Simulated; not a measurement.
# AlIr (Pm-3m): a series of runs

One crystal, AlIr, is run at these levels: LDA; tasks: single point, equation of state.

Everything below comes from runs of the program. Logs are shortened: lines on timing, memory, paths and dates and some standing lists are left out, and cuts for length are marked.

## (1) The structure

The structure is cubic, space group Pm-3m (No. 221). The conventional cell has a = 2.995 Å, b = 2.995 Å, c = 2.995 Å, α = 90.00°, β = 90.00°, γ = 90.00°. Ir (site symmetry m-3m) is surrounded by 8 Al at 2.59 Å. Al (site symmetry m-3m) has 8 Ir at 2.59 Å as nearest neighbours.

The cell comes from a database or a generator and needn't be the stable form of this composition.

## (2) Single point, LDA, 12.62 Å³/atom (volume scaled by 0.94)

input.yaml reads:

```yaml
crystal:
  lattice:
    - [2.9334243328, 0.0, 0.0]
    - [0.0, 2.9334243328, 0.0]
    - [0.0, 0.0, 2.9334243328]
  atoms:
    - { symbol: Ir, position: [0.5, 0.5, 0.5] }
    - { symbol: Al, position: [0.0, 0.0, 0.0] }
hamiltonian:
  xc: lda
  pseudopotentials: { kind: paw }
kpoints:
  mp_grid: { grid: [9, 9, 9] }
scf:
  occupations: { method: fermi_dirac, width: 0.05 }
output:
  forces: true
  stress: true
  eigenvalues: true
```

Potentials or basis: built-in PAW.

Command:

```bash
> dft run input.yaml --threads 2 --pin off --max-ram 5632MiB --backend cpu --events-out ev --progress --plain --runs-dir out
```

What it wrote:

```text
Warning: RAYON_NUM_THREADS=2 ignored (pool sized by the plan → 2); use --threads N
Engine: dft, aarch64-unknown-linux-gnu
Pseudopotentials: kind: paw
Pseudopotential: Ir, paw, valence charge 17, recommended cutoff 420 eV (normal), Ir.paw
Pseudopotential: Al, paw, valence charge 3, recommended cutoff 420 eV (normal), Al.paw
Functional definition: SPW92
  exchange = slater_x
  correlation = pw_c
Crystal: 2 atoms, lattice volume = 25.242 Å³
Basis set: ecut = 420 eV, 485 PW (Γ)
Bands: 14, of which v1, the nominal top of the filled ones, is band 10 counted from 1 (9 counted from 0)
Symmetry: 48 space group operations
Space group: Pm-3m (ITA 221), of the structure as read, at distance tolerance 2.9e-5 Å
k-points: 35 of 729
Non-local potential: Ir, projectors of the file, l = 0: 3, l = 1: 2, l = 2: 2, l = 3: 1
Non-local potential: Al, projectors of the file, l = 0: 2, l = 1: 2, l = 2: 1
PAW form: soft (Blöchl's): semilocal exchange-correlation on the pseudo side does not see the compensation charge
PAW frozen core: Ir, regenerated for the run's functional, and the local potential with it (the file was generated under x = pbe(κ = 0.804, μ = 0.2195149727645171), c = pbe(β = 0.06672455060314922))
PAW frozen core: Al, regenerated for the run's functional, and the local potential with it (the file was generated under x = pbe(κ = 0.804, μ = 0.2195149727645171), c = pbe(β = 0.06672455060314922))
PAW one-centre angular grid: Ir, 590 points (default); XC on 64 Gauss nodes
PAW one-centre angular grid: Al, 110 points (default); XC on 64 Gauss nodes
Initial density: superposition of atomic densities (neutral atoms: chi_scale 0, normalization atom), corrected by the library's trained network
Initial wavefunctions: pseudopotential atomic-orbital guess
Functional: x = slater, c = lda
SCF iter   1: F=—  HF=-12178.153587 eV  |F-HF|=—  |Δ(HF+E_count)|=         —  Δρ=4.06e-3  dr2=1.29e-3  ethr=1.77e-3  ⟨swp⟩=4.6  Hψ=2387  notcnv=0
preconditioner: auto → none  [insulator: Δε(μ)=0.152 eV  Ē_g=10.211 eV  σ=0.050 eV  W_gap=0.57  n_scr=6 (ndim 8)  ℏωp=25.6 eV  f_vac=0.000  D(μ)=0.35/eV (n_scr^D=0)  ε∞_Penn≈7.3]
SCF iter   2: F=—  HF=-12178.153913 eV  |F-HF|=—  |Δ(HF+E_count)|=   3.26e-4  Δρ=2.06e-3  dr2=2.92e-4  ethr=6.47e-6  ⟨swp⟩=2.1  Hψ=923  notcnv=0
SCF iter   3: F=—  HF=-12178.153942 eV  |F-HF|=—  |Δ(HF+E_count)|=   2.92e-5  Δρ=1.01e-4  dr2=2.51e-6  ethr=1.46e-6  ⟨swp⟩=1.0  Hψ=490  notcnv=0
SCF iter   4: F=—  HF=-12178.153936 eV  |F-HF|=—  |Δ(HF+E_count)|=   6.00e-6  Δρ=3.37e-5  dr2=7.49e-8  ethr=1.26e-8  ⟨swp⟩=2.1  Hψ=804  notcnv=0
iter 5 did not close the SCF: its close was put off for the readings that it lacked (scf_convergence_deferred on its scf_iter line)
SCF iter   5: F=-12178.153936 eV  HF=-12178.153936 eV  |F-HF|=6.24e-9  |Δ(HF+E_count)|=   2.52e-8  Δρ=1.08e-5  dr2=9.08e-9  ethr=3.75e-10  ⟨swp⟩=2.9  Hψ=833  notcnv=0
SCF iter   6: F=-12178.153936 eV  HF=-12178.153936 eV  |F-HF|=8.73e-11  |Δ(HF+E_count)|=   4.03e-9  Δρ=1.69e-6  dr2=1.91e-10  ethr=4.54e-11  ⟨swp⟩=1.3  Hψ=1524  notcnv=0
SCF 1 converged in 6 iterations: F = -12178.153936 eV  dr2 = 1.91e-10
SCF converged after 6 iterations
Free energy (F): -12178.153936 eV
Harris-Foulkes:  -12178.153936 eV  (|F-HF|=8.73e-11)
Internal energy: -12178.150958 eV  (E = F + TS)
E sigma→0 (E₀):  -12178.152447 eV
Entropy (-TS):   -0.002979 eV (-1.489 meV/atom)
Fermi energy:    20.080392 eV
--- Per-component energies (eV) ---
  E_band       = -143.197183
  E_kinetic    = 656.554500
  E_local      = -1572.337331  (includes V_loc(G=0)·N_el)
  E_nonlocal   = 90.614481
  E_hartree    = 629.935564
  E_xc         = -309.877773
  E_vxc        = -334.489781  (∫ρ·V_xc dr)
  E_paw        = -9397.504668  (= ΣΔE_a)
  E_vpaw       = -243.410308  (= ΣTr[D̂ρ^β])
  E_aug_tail   = 0.000048  (compensation charges beyond the density's cutoff)
  E_ewald      = -2276.003099
  E_core_change = 0.467319  (= ΣΔE_core)
  E_smearing   = -0.002979  (= −TS)
  E_closure    = -0.000000  (closes the sum)
  Σ components = -12178.153936   (vs F -12178.153936, Δ=0.00e0)
--- Forces (eV/Å), atoms counted from 1 ---
  atom   1  Ir     0.00000000    -0.00000000    -0.00000000
  atom   2  Al    -0.00000000     0.00000000     0.00000000
  max |Σ_I F_I| component: 3.48e-29 eV/Å
--- Stress (GPa, compression-positive) ---
       10.030620       0.000000       0.000000
        0.000000      10.030620       0.000000
        0.000000       0.000000      10.030620
  P = ⅓ Tr σ = 10.0306 GPa (100.306 kbar)
--- Band table (eV; the first three rows and the last of 35) ---
  k-point 0: bands = ["-72.8212", "-29.6136", "-29.6136", "-29.6136", "7.2811", "13.7433", "13.7433", "18.2067", "18.2067", "18.2067", "24.4732", "24.4732", "24.4732", "30.2401"]
  k-point 1: bands = ["-72.8204", "-29.6374", "-29.6116", "-29.6116", "7.5441", "13.8305", "13.8569", "17.8667", "17.8667", "18.2426", "23.3786", "24.9938", "24.9938", "29.5203"]
  k-point 2: bands = ["-72.8181", "-29.6975", "-29.6068", "-29.6068", "8.2965", "14.0267", "14.0638", "17.1595", "17.1595", "18.3352", "21.6222", "26.2336", "26.2336", "28.0580"]
  k-point 34: bands = ["-72.7994", "-29.7675", "-29.7671", "-29.7671", "12.7656", "12.9741", "12.9741", "19.3824", "19.3824", "20.8481", "21.6535", "22.6925", "22.6925", "27.6518"]
```

Wall time 0.54 s (2 threads of Arm Neoverse V2, shared host); peak memory 0.22 GiB.

What came out:

- Free energy: -12178.1539 eV
- Pressure: 10.0 GPa
- Band gap on the k mesh: none (metal or under the smearing width)

Caveat: the PAW data sets come from PBE, with cores solved anew for the run's functional, which leaves a small shift of forces and pressure.

## (3) Single point, LDA, 12.89 Å³/atom (volume scaled by 0.96)

Changes to input.yaml since step 2:

```diff
@@ -2,5 +2,5 @@
   lattice:
-    - [2.9334243328, 0.0, 0.0]
-    - [0.0, 2.9334243328, 0.0]
-    - [0.0, 0.0, 2.9334243328]
+    - [2.9540829313, 0.0, 0.0]
+    - [0.0, 2.9540829313, 0.0]
+    - [0.0, 0.0, 2.9540829313]
   atoms:
```

Potentials or basis: built-in PAW.

Command:

```bash
> dft run input.yaml --threads 2 --pin off --max-ram 5632MiB --backend cpu --events-out ev --progress --plain --runs-dir out
```

Wall time 0.63 s (2 threads of Arm Neoverse V2, shared host); peak memory 0.23 GiB.

It converged, with:

```
Free energy            : -12178.1771 eV
Pressure               : 3.9 GPa
Band gap on the k mesh : none (metal or under the smearing width)
```

Caveat: the PAW data sets come from PBE, with cores solved anew for the run's functional, which leaves a small shift of forces and pressure.

## (4) Single point, LDA, 13.16 Å³/atom (volume scaled by 0.98)

Changes to input.yaml since step 3:

```diff
@@ -2,5 +2,5 @@
   lattice:
-    - [2.9540829313, 0.0, 0.0]
-    - [0.0, 2.9540829313, 0.0]
-    - [0.0, 0.0, 2.9540829313]
+    - [2.9744565609, 0.0, 0.0]
+    - [0.0, 2.9744565609, 0.0]
+    - [0.0, 0.0, 2.9744565609]
   atoms:
```

Command:

```bash
> dft run input.yaml --threads 2 --pin off --max-ram 5632MiB --backend cpu --events-out ev --progress --plain --runs-dir out
```

Run time: 0.5 s. Hardware: 2 threads of Arm Neoverse V2, shared host; peak memory 0.24 GiB.

The run converged. Its results:

```
Free energy            : -12178.1810 eV
Pressure               : -1.5 GPa
Band gap on the k mesh : none (metal or under the smearing width)
```

Caveat: the PAW data sets come from PBE, with cores solved anew for the run's functional, which leaves a small shift of forces and pressure.

## (5) Single point, LDA, 13.43 Å³/atom

Changes to input.yaml since step 4:

```diff
@@ -2,5 +2,5 @@
   lattice:
-    - [2.9744565609, 0.0, 0.0]
-    - [0.0, 2.9744565609, 0.0]
-    - [0.0, 0.0, 2.9744565609]
+    - [2.99455485, 0.0, 0.0]
+    - [0.0, 2.99455485, 0.0]
+    - [0.0, 0.0, 2.99455485]
   atoms:
```

Command:

```bash
> dft run input.yaml --threads 2 --pin off --max-ram 5632MiB --backend cpu --events-out ev --progress --plain --runs-dir out
```

It took 0.54 s on 2 threads of Arm Neoverse V2, shared host; peak memory 0.22 GiB.

Results (log left out):

- Free energy: -12178.1675 eV
- Pressure: -6.4 GPa
- Band gap on the k mesh: none (metal or under the smearing width)

Caveat: the PAW data sets come from PBE, with cores solved anew for the run's functional, which leaves a small shift of forces and pressure.

## (6) Single point, LDA, 13.70 Å³/atom (volume scaled by 1.02)

Changes to input.yaml since step 5:

```diff
@@ -2,5 +2,5 @@
   lattice:
-    - [2.99455485, 0.0, 0.0]
-    - [0.0, 2.99455485, 0.0]
-    - [0.0, 0.0, 2.99455485]
+    - [3.014386917, 0.0, 0.0]
+    - [0.0, 3.014386917, 0.0]
+    - [0.0, 0.0, 3.014386917]
   atoms:
```

Potentials or basis: built-in PAW.

Command:

```bash
> dft run input.yaml --threads 2 --pin off --max-ram 5632MiB --backend cpu --events-out ev --progress --plain --runs-dir out
```

It took 0.54 s on 2 threads of Arm Neoverse V2, shared host; peak memory 0.23 GiB.

Results (log left out):

| Quantity | Value |
| --- | --- |
| Free energy | -12178.1388 eV |
| Pressure | -10.7 GPa |
| Band gap on the k mesh | none (metal or under the smearing width) |

Caveat: the PAW data sets come from PBE, with cores solved anew for the run's functional, which leaves a small shift of forces and pressure.

## (7) Single point, LDA, 13.96 Å³/atom (volume scaled by 1.04)

Changes to input.yaml since step 6:

```diff
@@ -2,5 +2,5 @@
   lattice:
-    - [3.014386917, 0.0, 0.0]
-    - [0.0, 3.014386917, 0.0]
-    - [0.0, 0.0, 3.014386917]
+    - [3.0339614065, 0.0, 0.0]
+    - [0.0, 3.0339614065, 0.0]
+    - [0.0, 0.0, 3.0339614065]
   atoms:
```

Command:

```bash
> dft run input.yaml --threads 2 --pin off --max-ram 5632MiB --backend cpu --events-out ev --progress --plain --runs-dir out
```

It took 0.54 s on 2 threads of Arm Neoverse V2, shared host; peak memory 0.23 GiB.

The run converged. Its results:

| Item | Value |
| --- | --- |
| Free energy | -12178.0963 eV |
| Pressure | -14.6 GPa |
| Band gap on the k mesh | none (metal or under the smearing width) |

Caveat: the PAW data sets come from PBE, with cores solved anew for the run's functional, which leaves a small shift of forces and pressure.

## (8) Single point, LDA, 14.23 Å³/atom (volume scaled by 1.06)

Changes to input.yaml since step 7:

```diff
@@ -2,5 +2,5 @@
   lattice:
-    - [3.0339614065, 0.0, 0.0]
-    - [0.0, 3.0339614065, 0.0]
-    - [0.0, 0.0, 3.0339614065]
+    - [3.0532865225, 0.0, 0.0]
+    - [0.0, 3.0532865225, 0.0]
+    - [0.0, 0.0, 3.0532865225]
   atoms:
```

Command:

```bash
> dft run input.yaml --threads 2 --pin off --max-ram 5632MiB --backend cpu --events-out ev --progress --plain --runs-dir out
```

Wall time 0.57 s (2 threads of Arm Neoverse V2, shared host); peak memory 0.23 GiB.

The run converged. Its results:

| Item | Value |
| --- | --- |
| Free energy | -12178.0416 eV |
| Pressure | -18.0 GPa |
| Band gap on the k mesh | none (metal or under the smearing width) |

Caveat: the PAW data sets come from PBE, with cores solved anew for the run's functional, which leaves a small shift of forces and pressure.

## (9) Equation of state, LDA

Potentials or basis: built-in PAW.

No new run: the results of the series are fitted here.

What came out:

* Equilibrium volume: 13.08 Å³/atom
* Bulk modulus: 259 GPa
* Pressure derivative of the bulk modulus: 4.6

Energy against volume, from the lowest point:
```tsv
volume (Å³/atom)	energy (meV/atom)
12.621	13.51
12.890	1.92
13.158	0.00
13.427	6.71
13.695	21.09
13.964	42.33
14.232	69.67
```
